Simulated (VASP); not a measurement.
# K2PtC2 (P-3m1) in VASP: further runs

The runs below take K2PtC2 through single point, with LDA.

Program: VASP 6.6.1. These are calculated values, not measurements. Logs are shortened: lines on timing, memory, paths and dates and some standing lists are left out, and cuts for length are marked.

### 1 The crystal as given

It takes space group P-3m1 (No. 164, trigonal). The conventional cell has a = 5.138 Å, b = 5.138 Å, c = 5.195 Å, α = 90.00°, β = 90.00°, γ = 120.00°. Pt (site symmetry -3m) is surrounded by 2 C at 1.96 Å. Around K (site symmetry 3m) lie 6 C at 3.01 to 3.46 Å and 3 Pt at 3.30 Å. C (site symmetry 3m) is surrounded by 1 C at 1.27 Å.

The cell comes from a database or a generator and needn't be the stable form of this composition.

### 2 Single point, LDA

INCAR reads:

```
SYSTEM = K2PtC2
PREC = Accurate ; ENCUT = 550
EDIFF = 1E-6 ; ISMEAR = 0
SIGMA = 0.05 ; LREAL = .FALSE.
LASPH = .TRUE. ; NELM = 80
ALGO = Fast ; ISIF = 2
LWAVE = .FALSE. ; LCHARG = .FALSE.
GGA = CA
```

KPOINTS reads:

```
Automatic mesh
0
G
  6 6 5
  0 0 0
```

POSCAR reads:

```
K2PtC2
5.1383
    1.000007652492      0.000000000000      0.000000000000
   -0.500003826246      0.866032031041      0.000000000000
    0.000000000000      0.000000000000      1.010945896503
Pt K C
1 2 2
Direct
    0.0000000000      0.0000000000      0.5000000000
    0.6666666667      0.3333333333      0.2217622700
    0.3333333333      0.6666666667      0.7782377300
    0.0000000000      0.0000000000      0.1221134700
    0.0000000000      0.0000000000      0.8778865300
```

Potentials or basis: VASP PAW LDA potentials, release 64 (Pt_GW, K_sv_GW, C_GW).

Run with:

```bash
$ cat potpaw_LDA.64/Pt_GW/POTCAR potpaw_LDA.64/K_sv_GW/POTCAR potpaw_LDA.64/C_GW/POTCAR > POTCAR
$ mpirun -np 1 vasp_std > vasp.out
```

OUTCAR:

```text
SYSTEM = K2PtC2
   PREC = Accurate
   ENCUT = 550
   EDIFF = 1E-6
   ISMEAR = 0
   LREAL = .FALSE.
   LASPH = .TRUE.
   NELM = 80
   ISIF = 2
   GGA = CA

 ion  position               nearest neighbor table
   1  0.000  0.000  0.500-   4 1.96   5 1.96   2 3.30   3 3.30   2 3.30   3 3.30   2 3.30   3 3.30

   2  0.667  0.333  0.222-   1 3.30   1 3.30   1 3.30
   3  0.333  0.667  0.778-   1 3.30   1 3.30   1 3.30
   4  0.000  0.000  0.122-   5 1.27   1 1.96
   5  0.000  0.000  0.878-   4 1.27   1 1.96

  LATTYP: Found a hexagonal cell.
 ALAT       =     5.1383393208
 C/A-ratio  =     1.0109381603

  Lattice vectors:

 A1 = (   5.1383393208,   0.0000000000,   0.0000000000)
 A2 = (  -2.5691696604,   4.4499323851,   0.0000000000)
 A3 = (   0.0000000000,   0.0000000000,   5.1945433000)

Analysis of symmetry for initial positions (statically):
=====================================================================
 Subroutine PRICEL returns:
 Original cell was already a primitive cell.

 Routine SETGRP: Setting up the symmetry group for a
 hexagonal supercell.

 Subroutine GETGRP returns: Found 12 space group operations
 (whereof 12 operations were pure point group operations)
 out of a pool of 24 trial point group operations.

The static configuration has the point symmetry D_3d.

Analysis of symmetry for dynamics (positions and initial velocities):
=====================================================================
 Subroutine PRICEL returns:
 Original cell was already a primitive cell.

 Routine SETGRP: Setting up the symmetry group for a
 hexagonal supercell.

 Subroutine GETGRP returns: Found 12 space group operations
 (whereof 12 operations were pure point group operations)
 out of a pool of 24 trial point group operations.

The dynamic configuration has the point symmetry D_3d.

 Subroutine INISYM returns: Found 12 space group operations
 (whereof 12 operations are pure point group operations),
 and found     1 'primitive' translations

----------------------------------------------------------------------------------------

                                     Primitive cell

  volume of cell :     118.7746

  direct lattice vectors                    reciprocal lattice vectors
     5.138339321  0.000000000  0.000000000     0.194615407  0.112361258  0.000000000
    -2.569169660  4.449932385  0.000000000     0.000000000  0.224722516  0.000000000
     0.000000000  0.000000000  5.194543300     0.000000000  0.000000000  0.192509705

  length of vectors
     5.138339321  5.138339321  5.194543300     0.224722516  0.224722516  0.192509705

  position of ions in fractional coordinates (direct lattice)
     0.000000000  0.000000000  0.500000000
     0.666666667  0.333333333  0.221762270
     0.333333333  0.666666667  0.778237730
     0.000000000  0.000000000  0.122113470
     0.000000000  0.000000000  0.877886530

  ion indices of the primitive-cell ions
   primitive index   ion index
                 1           1
                 2           2
                 3           3
                 4           4
                 5           5

----------------------------------------------------------------------------------------

 KPOINTS: Automatic mesh

Automatic generation of k-mesh.
 Grid dimensions read from file:
 generate k-points for:    6    6    5

 Generating k-lattice:

  Cartesian coordinates                     Fractional coordinates (reciprocal lattice)
     0.032435901  0.018726876  0.000000000     0.166666667 -0.000000000  0.000000000
     0.000000000  0.037453753  0.000000000     0.000000000  0.166666667  0.000000000
     0.000000000  0.000000000  0.038501941     0.000000000  0.000000000  0.200000000

  Length of vectors
     0.037453753  0.037453753  0.038501941

  Shift w.r.t. Gamma in fractional coordinates (k-lattice)
     0.000000000  0.000000000  0.000000000

 Subroutine IBZKPT returns following result:
 ===========================================

 Found     27 irreducible k-points:

 Following reciprocal coordinates:
            Coordinates               Weight
  0.000000  0.000000  0.000000      1.000000
  0.166667  0.000000  0.000000      6.000000
  0.333333  0.000000  0.000000      6.000000
  0.500000  0.000000  0.000000      3.000000
  0.166667  0.166667  0.000000      6.000000
  0.333333  0.166667  0.000000     12.000000
[... 16 lines left out ...]
  0.500000  0.000000  0.400000      6.000000
  0.166667  0.166667  0.400000     12.000000
 [... further k-points ...]
   k-points           NKPTS =     27   k-points in BZ     NKDIM =     27   number of bands    NBANDS=     22
   number of dos      NEDOS =    301   number of ions     NIONS =      5
   total plane-waves  NPLWV =  64000
   dimension x,y,z NGX =    40 NGY =   40 NGZ =   40
   dimension x,y,z NGXF=    80 NGYF=   80 NGZF=   80
   ions per type =               1   2   2
   NGX,Y,Z   is equivalent  to a cutoff of  12.94, 12.94, 12.80 a.u.
   NGXF,Y,Z  is equivalent  to a cutoff of  25.88, 25.88, 25.60 a.u.
 SYSTEM =  K2PtC2
   PREC   = accura    normal or accurate (medium, high low for compatibility)
   ISTART =      0    job   : 0-new  1-cont  2-samecut
   ICHARG =      2    charge: 1-file 2-atom 10-const
   ISPIN  =      1    spin polarized calculation?
   LNONCOLLINEAR =      F non collinear calculations
   LSORBIT =      F    spin-orbit coupling
   LASPH  =      T    aspherical Exc in radial PAW
   ENCUT  =  550.0 eV  40.42 Ry    6.36 a.u.   9.83  9.83  9.93*2*pi/ulx,y,z
   NELM   =     80;   NELMIN=  2; NELMDL= -5     # of ELM steps
   EDIFF  = 0.1E-05   stopping-criterion for ELM
   LREAL  =      F    real-space projection
   EDIFFG = 0.1E-04   stopping-criterion for IOM
   NSW    =      0    number of steps for IOM
   IBRION =     -1    ionic relax: 0-MD 1-quasi-New 2-CG
   NFREE  =      0    steps in history (QN), initial steepest desc. (CG)
   ISIF   =      2    stress and relaxation
   ISYM   =      2    0-nonsym 1-usesym 2-fastsym
   POTIM  = 0.5000    time-step for ionic-motion
   TEBEG  =    0.0;   TEEND  =   0.0 temperature during run
   PSTRESS=    0.0 pullay stress
   NELECT =      36.0000    total number of electrons
   NUPDOWN=      -1.0000    fix difference up-down
   EMIN   =  10.00;   EMAX   =-10.00  energy-range for DOS
   EFERMI =   0.00;   METHOD = LEGACY
   ISMEAR =     0;   SIGMA  =   0.05  broadening in eV -4-tet -1-fermi 0-gaus
   EFERMI_NEDOS =   21; number of points for ismear=-14 and -15
   IALGO  =     68    algorithm
   IMIX   =      4    mixing-type and parameters
     AMIX     =   0.40;   BMIX     =  1.00
     AMIX_MAG =   1.60;   BMIX_MAG =  1.00
  volume/ion in A,a.u.               =      23.75       160.31
  Fermi-wavevector in a.u.,A,eV,Ry     =   1.099684  2.078101 16.453585  1.209304
  Thomas-Fermi vector in A             =   2.236082
   LORBIT       =      0    0 simple, 1 ext, 2 COOP (PROOUT), +10 PAW based schemes
   GGA     = CA    functional components
   LHFCALC =     F    Hartree Fock is set to
   AEXX    =    0.0000 exact exchange contribution
   IVDW    =     0    specifies the selected vdW correction
   LEPSILON=     F    determine dielectric tensor
   LRPA    =     F    only Hartree local field effects (RPA)
 non-spin polarized calculation
 RMM-DIIS sequential band-by-band and
 Gauss-broadening in eV      SIGMA  =   0.05
  energy-cutoff  :      550.00
  volume of cell :      118.77
 maximum number of plane-waves:      3498
 NGX is ok and might be reduce to    40
   NGX = 19   NGY = 19   NGZ = 19

 number of electron      36.0000001 magnetization

 Free energy of the ion-electron system (eV)
  ---------------------------------------------------
  ext. energy  EPLUGINS =         0.00000000
  ---------------------------------------------------
  free energy    TOTEN  =       -35.30357472 eV

  energy without entropy =      -35.30357472  energy(sigma->0) =      -35.30357472

 E-fermi :   2.5493     XC(G=0):  -8.7518

 val. band max:        2.3249746395   @ k =   0.1667   0.0000   0.4000
 cond. band min:       3.8501947268   @ k =   0.5000   0.0000   0.4000
 fundamental gap:      1.5252200874
 Fermi energy:         2.5493396855

 k-point     1 :       0.0000    0.0000    0.0000
  band No.  band energies     occupation
      1     -27.1619      2.00000
      2     -27.1114      2.00000
      3     -11.1886      2.00000
      4     -10.9500      2.00000
      5     -10.9500      2.00000
      6     -10.8269      2.00000
[... 14 lines left out ...]
     21       7.8568      0.00000
     22       7.8808      0.00000

 k-point     2 :       0.1667    0.0000    0.0000
  band No.  band energies     occupation
      1     -27.1585      2.00000
      2     -27.1142      2.00000
      3     -11.2283      2.00000
      4     -10.9852      2.00000
      5     -10.9615      2.00000
      6     -10.9023      2.00000
[... 14 lines left out ...]
     21       7.5369      0.00000
     22       8.0668      0.00000

 k-point     3 :       0.3333    0.0000    0.0000
  band No.  band energies     occupation
      1     -27.1501      2.00000
      2     -27.1214      2.00000
      3     -11.3522      2.00000
      4     -11.0080      2.00000
      5     -10.9816      2.00000
      6     -10.8885      2.00000
[... 14 lines left out ...]
     21       7.0073      0.00000
     22       8.2040      0.00000
[... 476 lines left out ...]
 k-point    23 :       0.5000    0.0000    0.4000
  band No.  band energies     occupation
      1     -27.1401      2.00000
      2     -27.1301      2.00000
      3     -11.3219      2.00000
      4     -11.0591      2.00000
      5     -10.9517      2.00000
      6     -10.8953      2.00000
[... 14 lines left out ...]
     21       6.9083      0.00000
     22       8.0174      0.00000

 k-point    24 :       0.1667    0.1667    0.4000
  band No.  band energies     occupation
      1     -27.1454      2.00000
      2     -27.1258      2.00000
      3     -11.2514      2.00000
      4     -11.0392      2.00000
      5     -10.9631      2.00000
      6     -10.8499      2.00000
[... 14 lines left out ...]
     21       6.4033      0.00000
     22       7.9047      0.00000

 [... further k-points ...]

------------------------ aborting loop because EDIFF is reached ----------------------------------------

  FORCE on cell =-STRESS in cart. coord.  units (eV):
  Direction    XX          YY          ZZ          XY          YZ          ZX
  --------------------------------------------------------------------------------------
  -------------------------------------------------------------------------------------
  Total       -1.5484465     -1.5484465     -2.2921270      0.0000000      0.0000000      0.0000000
  in kB      -20.8873442    -20.8873442    -30.9190185      0.0000000      0.0000000      0.0000000
  external PRESSURE =     -24.2312357 kB  Pullay stress =       0.0000000 kB

 VOLUME and BASIS-vectors are now :
 -----------------------------------------------------------------------------
  energy-cutoff  :      550.00
  volume of cell :      118.77
      direct lattice vectors                 reciprocal lattice vectors
     5.138339321  0.000000000  0.000000000     0.194615407  0.112361258  0.000000000
    -2.569169660  4.449932385  0.000000000     0.000000000  0.224722516  0.000000000
     0.000000000  0.000000000  5.194543300     0.000000000  0.000000000  0.192509705

 POSITION                                       TOTAL-FORCE (eV/Angst)
 -----------------------------------------------------------------------------------
      0.00000      0.00000      2.59727         0.000000      0.000000      0.000000
      2.56917      1.48331      1.15195        -0.000000     -0.000000      0.075625
     -0.00000      2.96662      4.04259         0.000000      0.000000     -0.075625
      0.00000      0.00000      0.63432         0.000000      0.000000      0.235902
      0.00000      0.00000      4.56022         0.000000     -0.000000     -0.235902
 -----------------------------------------------------------------------------------
    total drift:                               -0.000000      0.000000     -0.000000

  FREE ENERGIE OF THE ION-ELECTRON SYSTEM (eV)
  ---------------------------------------------------
  free  energy   TOTEN  =       -35.3035747171 eV

  energy  without entropy=      -35.3035747171  energy(sigma->0) =      -35.30357472
```

Wall time 83 s (1 thread of Intel Xeon Platinum 8559C (Emerald Rapids), shared host); peak memory 0.25 GiB.

Results:

- Free energy: -35.3036 eV
- Pressure: -2.4 GPa
- Largest force: 0.236 eV/Å
- Band gap on the k mesh: 1.53 eV, indirect (least direct gap 1.53 eV)

Forces on the atoms (eV/Å):
```
Pt   0.000  0.000  0.000
K    0.000  0.000  0.076
K    0.000  0.000 -0.076
C    0.000  0.000  0.236
C    0.000  0.000 -0.236
```

Caveat: spin-orbit coupling is left out, which moves the levels of the heavy elements; an odd mesh through Γ misses points on the zone boundary, where band edges often lie.

### 3 Single point, LDA

run.py reads:

```python
from ase import Atoms
from ase.calculators.vasp import Vasp
from ase.dft.bandgap import bandgap

atoms = Atoms(
    ['Pt', 'K', 'K', 'C', 'C'],
    cell=[[5.1383393208, 0.0, 0.0], [-2.5691696604, 4.4499323851, 0.0], [0.0, 0.0, 5.1945433]],
    scaled_positions=[[0.0, 0.0, 0.5], [0.6666666667, 0.3333333333, 0.22176227], [0.3333333333, 0.6666666667, 0.77823773], [0.0, 0.0, 0.12211347], [0.0, 0.0, 0.87788653]],
    pbc=True,
)
calc = Vasp(
    directory='calc',
    xc='lda',
    pp='LDA',
    setups={'base': 'minimal', 'Pt': '_GW', 'K': '_sv_GW', 'C': '_GW'},
    prec='Accurate',
    encut=550,
    ediff=1e-06,
    ismear=0,
    sigma=0.05,
    lreal=False,
    lasph=True,
    nelm=100,
    algo='Normal',
    isif=2,
    lwave=False,
    lcharg=False,
    kpts=[6, 6, 5],
    gamma=True,
)
atoms.calc = calc

print('energy (eV):', atoms.get_potential_energy())
print('free energy (eV):', atoms.get_potential_energy(force_consistent=True))
print('forces (eV/A):')
print(atoms.get_forces())
print('stress (eV/A^3, Voigt):', atoms.get_stress())
print('Fermi level (eV):', calc.get_fermi_level())
gap, top, bottom = bandgap(calc)
print('band gap (eV):', gap, 'from (spin, k, band)', top, 'to', bottom)
```

Potentials or basis: VASP PAW LDA potentials, release 64 (Pt_GW, K_sv_GW, C_GW).

Run with:

```bash
$ python run.py
```

It took 45 s on 1 thread of Intel Xeon Platinum 8559C (Emerald Rapids), shared host; peak memory 0.26 GiB.

Results (log left out):

```yaml
Free_energy: -35.3036 eV
Pressure: -2.4 GPa
Largest_force: 0.239 eV/Å
Band_gap_on_the_k_mesh: 1.52 eV, indirect (least direct gap 1.53 eV)
```

Forces in eV/Å, atoms in the order of the input:
```
Pt   0.000  0.000  0.000
K    0.000  0.000  0.081
K    0.000  0.000 -0.081
C    0.000  0.000  0.239
C    0.000  0.000 -0.239
```

Stress tensor (GPa, compression positive):
```
-2.10  0.00  0.00
 0.00 -2.10  0.00
 0.00  0.00 -3.09
```

Levels at points of the mesh, in eV from the valence-band top:
```csv
k point,band 16,band 17,band 18,band 19,band 20,band 21
"(0.00, 0.00, 0.00)",-2.10,-1.13,-1.13,3.83,4.33,5.51
"(0.50, 0.00, 0.00)",-1.40,-1.08,-1.02,2.36,3.74,4.49
```

Caveat: spin-orbit coupling is left out, which moves the levels of the heavy elements; an odd mesh through Γ misses points on the zone boundary, where band edges often lie.
